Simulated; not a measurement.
**SnS: short molecular dynamics**

This session takes SnS and sets out to follow short trajectories in a supercell.

The COD cell was measured well above room temperature, so it is larger than a cold one.

Computed with an electronic-structure code (DFT PBEsol, scalar-relativistic, plane waves, PAW, unless a step's input says otherwise).

## Step 1: The system as given

The structure is orthorhombic, space group Cmcm (No. 63). The conventional cell has a = 4.148 Å, b = 11.480 Å, c = 4.177 Å, α = 90.00°, β = 90.00°, γ = 90.00°. Sn (site symmetry m2m) has 5 S at 2.63 to 2.96 Å as nearest neighbours. S (site symmetry m2m) is surrounded by 5 Sn at 2.63 to 2.96 Å.

As a file:

```cif
data_structure
_symmetry_space_group_name_H-M 'P 1'
_symmetry_Int_Tables_number 1
_cell_length_a 7.3957
_cell_length_b 7.3957
_cell_length_c 8.2960
_cell_angle_alpha 73.714
_cell_angle_beta 73.714
_cell_angle_gamma 68.775
_cell_volume 397.81
loop_
_atom_site_label
_atom_site_type_symbol
_atom_site_fract_x
_atom_site_fract_y
_atom_site_fract_z
_atom_site_occupancy
Sn1 Sn 0.49500 0.74500 0.44000 1
Sn2 Sn 0.99500 0.24500 0.44000 1
Sn3 Sn 0.49500 0.74500 0.94000 1
Sn4 Sn 0.99500 0.24500 0.94000 1
Sn5 Sn 0.00500 0.75500 0.06000 1
Sn6 Sn 0.50500 0.25500 0.06000 1
Sn7 Sn 0.00500 0.75500 0.56000 1
Sn8 Sn 0.50500 0.25500 0.56000 1
S1 S 0.72400 0.97400 0.32550 1
S2 S 0.22400 0.47400 0.32550 1
S3 S 0.72400 0.97400 0.82550 1
S4 S 0.22400 0.47400 0.82550 1
S5 S 0.77600 0.52600 0.17450 1
S6 S 0.27600 0.02600 0.17450 1
S7 S 0.77600 0.52600 0.67450 1
S8 S 0.27600 0.02600 0.67450 1
```

The cell is taken as given, not relaxed at this level.

## Step 2: The perfect supercell on the trajectory's mesh

Input file input.yaml:

```yaml
crystal:
  lattice:
    - [2.074, 5.74, -4.177]
    - [2.074, 5.74, 4.177]
    - [8.296, 0.0, 0.0]
  atoms:
    - { symbol: Sn, position: [0.495, 0.745, 0.44] }
    - { symbol: Sn, position: [0.995, 0.245, 0.44] }
    - { symbol: Sn, position: [0.495, 0.745, 0.94] }
    - { symbol: Sn, position: [0.995, 0.245, 0.94] }
    - { symbol: Sn, position: [0.005, 0.755, 0.06] }
    - { symbol: Sn, position: [0.505, 0.255, 0.06] }
    - { symbol: Sn, position: [0.005, 0.755, 0.56] }
    - { symbol: Sn, position: [0.505, 0.255, 0.56] }
    - { symbol: S, position: [0.724, 0.974, 0.3255] }
    - { symbol: S, position: [0.224, 0.474, 0.3255] }
    - { symbol: S, position: [0.724, 0.974, 0.8255] }
    - { symbol: S, position: [0.224, 0.474, 0.8255] }
    - { symbol: S, position: [0.776, 0.526, 0.1745] }
    - { symbol: S, position: [0.276, 0.026, 0.1745] }
    - { symbol: S, position: [0.776, 0.526, 0.6745] }
    - { symbol: S, position: [0.276, 0.026, 0.6745] }
  symmetry: { detect: false }
basis:
  ecutwfc: 420
kpoints:
  mp_grid: { grid: [2, 2, 2], shift: [0.5, 0.5, 0.5] }
hamiltonian:
  xc: pbesol
scf:
  occupations: { method: gaussian, width: 0.1 }
output:
  forces: true
  stress: true
  eigenvalues: true
```

The run is started by

```bash
$ dft run input.yaml --threads 4 --pin off --max-ram 5120MiB --backend cpu --events-out ev --progress --plain --runs-dir out
```

What it wrote, cut to the lines that bear on the results:

```text
Warning: RAYON_NUM_THREADS=4 ignored (pool sized by the plan → 4); use --threads N
[...]
Pseudopotentials: kind: paw
Pseudopotential: Sn, paw, valence charge 14, recommended cutoff 420 eV (normal), Sn.paw
Pseudopotential: S, paw, valence charge 6, recommended cutoff 420 eV (normal), S.paw
Functional definition: PBEsol
[...]
Crystal: 16 atoms, lattice volume = 397.809 Å³
Basis set: ecut = 420 eV, 7799 PW (Γ), exchange–correlation on 100×100×120 points (8 copies of the dense FFT grid, shifted against one another)
Bands: 96, of which v1, the nominal top of the filled ones, is band 80 counted from 1 (79 counted from 0)
Symmetry: 1 space group operations
k-points: 4 of 8 (time reversal used)
[...]
SCF iter   1: F=—  HF=-54684.552117 eV  |F-HF|=—  |Δ(HF+E_count)|=         —  Δρ=5.07e-3  dr2=1.93e-1  ethr=1.77e-3  ⟨swp⟩=7.0  Hψ=1563  notcnv=0
[...]
SCF iter   7: F=-54684.494079 eV  HF=-54684.494079 eV  |F-HF|=2.55e-9  |Δ(HF+E_count)|=   2.53e-7  Δρ=3.31e-6  dr2=6.21e-8  ethr=6.25e-11  ⟨swp⟩=9.0  Hψ=1702  notcnv=0
[...]
SCF converged after 7 iterations
Free energy (F): -54684.494079 eV
[...]
E sigma→0 (E₀):  -54684.494079 eV
Fermi energy:    8.077134 eV
[...]
--- Forces (eV/Å), atoms counted from 1 ---
  atom   1  Sn     0.00434966     0.47029798    -0.00000010
  atom   2  Sn     0.00434988     0.47029241    -0.00000058
  atom   3  Sn     0.00434714     0.47030198    -0.00000019
  atom   4  Sn     0.00434732     0.47029731    -0.00000062
  atom   5  Sn    -0.00434981    -0.47029408     0.00000153
  atom   6  Sn    -0.00434990    -0.47029881    -0.00000035
  atom   7  Sn    -0.00434717    -0.47029600     0.00000123
  atom   8  Sn    -0.00434696    -0.47030106    -0.00000002
[...]
--- Stress (GPa, compression-positive) ---
       -4.745277       0.065213       0.000000
        0.065213      -3.165080      -0.000000
        0.000000      -0.000000      -4.816678
  P = ⅓ Tr σ = -4.2423 GPa (-42.423 kbar)
--- Band table (eV) ---
[...]
```

It took 6 s on 4 threads of Intel Xeon Platinum 8488C (Sapphire Rapids), shared host; peak memory 0.96 GiB.

## Step 3: A trajectory at 450 K

17 steps of 6 fs with a Nosé–Hoover thermostat, velocities drawn for 450 K, at 1.01 times the reference volume.

Changes to input.yaml since step 2:

```diff
@@ -2,5 +2,5 @@
   lattice:
-    - [2.074, 5.74, -4.177]
-    - [2.074, 5.74, 4.177]
-    - [8.296, 0.0, 0.0]
+    - [2.0808904161, 5.7590699075, -4.1908771784]
+    - [2.0808904161, 5.7590699075, 4.1908771784]
+    - [8.3235616643, 0.0, 0.0]
   atoms:
@@ -22,3 +22,2 @@
     - { symbol: S, position: [0.276, 0.026, 0.6745] }
-  symmetry: { detect: false }
 basis:
@@ -30,3 +29,5 @@
 scf:
-  occupations: { method: gaussian, width: 0.1 }
+  occupations: { method: fermi_dirac, width: 0.0388 }
+  lower_state_search: "off"
+  convergence: { dr2_threshold: 1.0e-07 }
 output:
@@ -34,2 +35,8 @@
   stress: true
-  eigenvalues: true
+md:
+  timestep: 6.0
+  n_steps: 17
+  ensemble: nvt_nose_hoover
+  temperature: 450.0
+  initial_velocities: maxwell_boltzmann
+  seed: 78542
```

The run is started by

```bash
$ dft run input.yaml --threads 4 --pin off --max-ram 5120MiB --backend cpu --events-out ev --progress --plain --runs-dir out
```

What it wrote, cut to the lines that bear on the results:

```text
Warning: md: disabling space-group detection — thermal motion breaks the input geometry's symmetry, so no spatial operation reduces the k-mesh or symmetrises the density; time reversal is kept, so that k and −k are solved as one point where they differ and the mesh holds both, and exact [...]
Warning: output.stress: scf.convergence.dr2_threshold = 1e-7 eV (the SCF's general default) is looser than the 1.6e-9 eV advised for a printed stress (1e-10 eV for each atom of the cell: 16). What an SCF threshold leaves in a stress goes as its square root, and in the free energy as the [...]
Warning: RAYON_NUM_THREADS=4 ignored (pool sized by the plan → 4); use --threads N
[...]
[... 4 set-up lines as earlier in the session ...]
[...]
Crystal: 16 atoms, lattice volume = 401.788 Å³
Basis set: ecut = 420 eV, 7853 PW (Γ), exchange–correlation on 100×100×120 points (8 copies of the dense FFT grid, shifted against one another)
Bands: 96, of which v1, the nominal top of the filled ones, is band 80 counted from 1 (79 counted from 0)
[... 1 set-up line as earlier in the session ...]
k-points: 4 of 8 (time reversal used)
[...]
SCF iter   1: F=—  HF=-54684.441580 eV  |F-HF|=—  |Δ(HF+E_count)|=         —  Δρ=5.04e-3  dr2=1.95e-1  ethr=1.77e-3  ⟨swp⟩=7.0  Hψ=1580  notcnv=0  defer=1
[...]
md step     0: t =     0.00 fs  T =   450.0 K  F+E_penalty+E_count = -54684.38316881 eV  E_kin = 0.872505 eV  conserved = -54683.51066382 eV  P_inst = -4.4407 GPa  (7 SCF iters)
[...]
md step     4: t =    24.00 fs  T =   409.6 K  F+E_penalty+E_count = -54684.30267518 eV  E_kin = 0.794168 eV  conserved = -54683.50941727 eV  P_inst = -4.1885 GPa  (7 SCF iters)
[...]
md step     5: t =    30.00 fs  T =   397.1 K  F+E_penalty+E_count = -54684.27717231 eV  E_kin = 0.769873 eV  conserved = -54683.50929535 eV  P_inst = -3.9526 GPa  (4 SCF iters)
SCF iter   1: F=—  HF=-54684.256436 eV  |F-HF|=—  |Δ(HF+E_count)|=         —  Δρ=4.56e-5  dr2=5.72e-6  ethr=3.59e-8  ⟨swp⟩=4.5  Hψ=1075  notcnv=0  defer=24
[...]
```

## Step 4: The output, continued: dynamics (nvt_nose_hoover) at 450 K, volume x 1.01

The log, continued, cut to the lines that bear on the results:

```text
[...]
SCF iter   2: F=—  HF=-54684.256435 eV  |F-HF|=—  |Δ(HF+E_count)|=   9.25e-7  Δρ=8.51e-6  dr2=1.59e-7  ethr=3.57e-9  ⟨swp⟩=2.0  Hψ=636  notcnv=0  defer=24
[...]
md step     6: t =    36.00 fs  T =   387.3 K  F+E_penalty+E_count = -54684.25643535 eV  E_kin = 0.750887 eV  conserved = -54683.50926574 eV  P_inst = -3.6564 GPa  (3 SCF iters)
[...]
md step     9: t =    54.00 fs  T =   378.1 K  F+E_penalty+E_count = -54684.22903165 eV  E_kin = 0.733063 eV  conserved = -54683.50977001 eV  P_inst = -2.4607 GPa  (3 SCF iters)
[...]
md step    12: t =    72.00 fs  T =   374.5 K  F+E_penalty+E_count = -54684.20430878 eV  E_kin = 0.726092 eV  conserved = -54683.51111714 eV  P_inst = -0.9714 GPa  (4 SCF iters)
[...]
md step    15: t =    90.00 fs  T =   308.0 K  F+E_penalty+E_count = -54684.04705962 eV  E_kin = 0.597245 eV  conserved = -54683.51119455 eV  P_inst = 0.4462 GPa  (3 SCF iters)
[...]
E sigma→0 (E₀):  -54683.876315 eV
Entropy (-TS):   -0.000001 eV (-0.000 meV/atom)
Fermi energy:    8.053060 eV
[...]
--- Forces (eV/Å), atoms counted from 1 ---
  atom   1  Sn     0.43939757    -1.12082675    -0.01273546
  atom   2  Sn     0.11388521    -0.52387133    -0.27130273
  atom   3  Sn     0.18570174    -0.61258268    -0.24488477
  atom   4  Sn    -0.34035597    -0.61115067     0.08157717
  atom   5  Sn    -0.05673752     0.60224322     0.09477566
  atom   6  Sn    -0.81259770     0.25432362     0.62982024
  atom   7  Sn    -0.30230166     0.51569411     1.00788673
  atom   8  Sn     0.10236516     0.80461738    -0.05421822
[...]
--- Stress (GPa, compression-positive) ---
        0.736698      -0.314130      -2.014678
       -0.314130       2.127428       1.036184
       -2.014678       1.036184      -0.088341
  P = ⅓ Tr σ = 0.9253 GPa (9.253 kbar)
--- MD trajectory: 17 steps, t = 0.0 → 102.0 fs ---
  final state: T = 232.9 K   F+E_penalty+E_count = -54683.87631558 eV   E_kin = 0.451480 eV
  conserved energy: peak-to-peak 2.577e-3 eV (1.611e-4 eV/atom) over 102.0 fs
```

Wall time 73 s (4 threads of Intel Xeon Platinum 8488C (Sapphire Rapids), shared host); peak memory 1.1 GiB.

## Step 5: Traces and frames

Step by step (energy changes from step 0; pressure with its kinetic part):

| time (fs) | T (K) | potential (meV/atom) | conserved (meV/atom) | pressure (GPa) |
| --- | --- | --- | --- | --- |
| 0.0 | 450 | 0.0 | 0.00 | -4.4 |
| 6.0 | 446 | 0.5 | 0.02 | -4.5 |
| 12.0 | 437 | 1.7 | 0.05 | -4.5 |
| 18.0 | 424 | 3.3 | 0.06 | -4.4 |
| 24.0 | 410 | 5.0 | 0.08 | -4.2 |
| 30.0 | 397 | 6.6 | 0.09 | -4.0 |
| 36.0 | 387 | 7.9 | 0.09 | -3.7 |
| 42.0 | 381 | 8.8 | 0.08 | -3.3 |
| 48.0 | 378 | 9.4 | 0.07 | -2.9 |
| 54.0 | 378 | 9.6 | 0.06 | -2.5 |
| 60.0 | 379 | 9.8 | 0.03 | -2.0 |
| 66.0 | 379 | 10.2 | 0.00 | -1.5 |
| 72.0 | 374 | 11.2 | -0.03 | -1.0 |
| 78.0 | 362 | 13.2 | -0.05 | -0.5 |
| 84.0 | 340 | 16.4 | -0.06 | 0.0 |
| 90.0 | 308 | 21.0 | -0.03 | 0.4 |
| 96.0 | 270 | 26.4 | 0.03 | 0.8 |
| 102.0 | 233 | 31.7 | 0.10 | 1.1 |

Positions and forces at chosen times:

```xyz
16
Lattice="2.081 5.759 -4.191 2.081 5.759 4.191 8.324 0.000 0.000" Properties=species:S:1:pos:R:3:forces:R:3 pbc="T T T" time_fs=66.0 T_K=379
Sn    6.116    7.167    1.090    0.394    0.588   -0.022
Sn    6.306    7.266   -3.041   -0.010   -0.479    0.023
Sn   10.309    7.315    1.243    0.151   -0.065   -0.241
Sn   10.565    7.200   -3.117   -0.114   -0.149   -0.266
Sn    2.065    4.157    3.106   -0.279    0.552    0.484
Sn    2.218    4.361   -1.066   -0.277    0.153   -0.287
Sn    6.315    4.199    2.812   -0.213    0.450    1.055
Sn    6.157    4.371   -1.026    0.138   -0.392   -0.352
S     6.089    9.864    1.176   -0.105   -0.421    0.004
S     4.165    4.056    0.830    0.241    0.145    0.266
S    10.409    9.850    0.873    0.191    0.023   -0.127
S     8.150    4.012    1.085    0.414   -0.057   -0.169
S     4.285    7.398   -1.149    0.010   -0.168   -0.056
S     1.961    1.793   -0.876   -0.023   -0.189   -0.152
S     8.073    7.480   -0.782    0.032   -0.171   -0.438
S     6.401    1.753   -1.159   -0.549    0.179    0.280
16
Lattice="2.081 5.759 -4.191 2.081 5.759 4.191 8.324 0.000 0.000" Properties=species:S:1:pos:R:3:forces:R:3 pbc="T T T" time_fs=102.0 T_K=233
Sn    6.099    7.271    1.111    0.439   -1.121   -0.013
Sn    6.339    7.290   -2.984    0.114   -0.524   -0.271
Sn   10.264    7.425    1.332    0.186   -0.613   -0.245
Sn   10.641    7.231   -3.137   -0.340   -0.611    0.082
Sn    2.022    4.083    3.146   -0.057    0.602    0.095
Sn    2.260    4.355   -1.110   -0.813    0.254    0.630
Sn    6.340    4.142    2.754   -0.302    0.516    1.008
Sn    6.126    4.301   -1.061    0.102    0.805   -0.054
S     5.944    9.697    1.246    0.604    0.871   -0.785
S     4.278    4.125    0.830   -0.174   -0.019    0.109
S    10.493    9.869    0.724   -0.116    0.109    0.245
S     8.207    3.957    1.072    0.233    0.333   -0.180
S     4.370    7.308   -1.235   -0.469    0.040    0.201
S     1.886    1.757   -0.859    0.178    0.067   -0.486
S     7.953    7.395   -0.847    0.388    0.198   -0.176
S     6.256    1.866   -1.120    0.027   -0.909   -0.161
```

Pair distribution functions g(r) over the second half, up to half the cell's height:

| r (Å) | S-Sn |
| --- | --- |
| 2.35 | 0.0 |
| 2.45 | 1.0 |
| 2.55 | 5.7 |
| 2.65 | 3.0 |
| 2.75 | 2.6 |
| 2.85 | 2.0 |
| 2.95 | 3.1 |
| 3.05 | 3.0 |
| 3.15 | 1.9 |
| 3.25 | 1.0 |

## Step 6: What came out

| quantity | value |
| --- | --- |
| mean temperature, second half (450 K run) | 336 K, spread 51 K |
| mean pressure, second half (450 K run) | -0.6 GPa |
| mean potential energy above the perfect cell (450 K run) | 24 meV/atom |
| mean square move, first to last frame (450 K run) | S 0.09, Sn 0.09 Å² |
| largest change of the conserved energy (450 K run) | 0.10 meV/atom |

What this shows: Over the second half of the 450 K run the temperature averages 336 K, with a standard deviation of 51 K. The conserved energy moves by 0.10 meV/atom, 0.2 % of the kinetic energy at the starting temperature, which is small. Among the stored frames no atom gets farther than 0.5 Å from its first place (drift of the whole removed), against a shortest distance of 2.64 Å, so within this short run the atoms stay near their sites. The time step is on the long side for these atoms. The trajectories are far too short for converged averages.
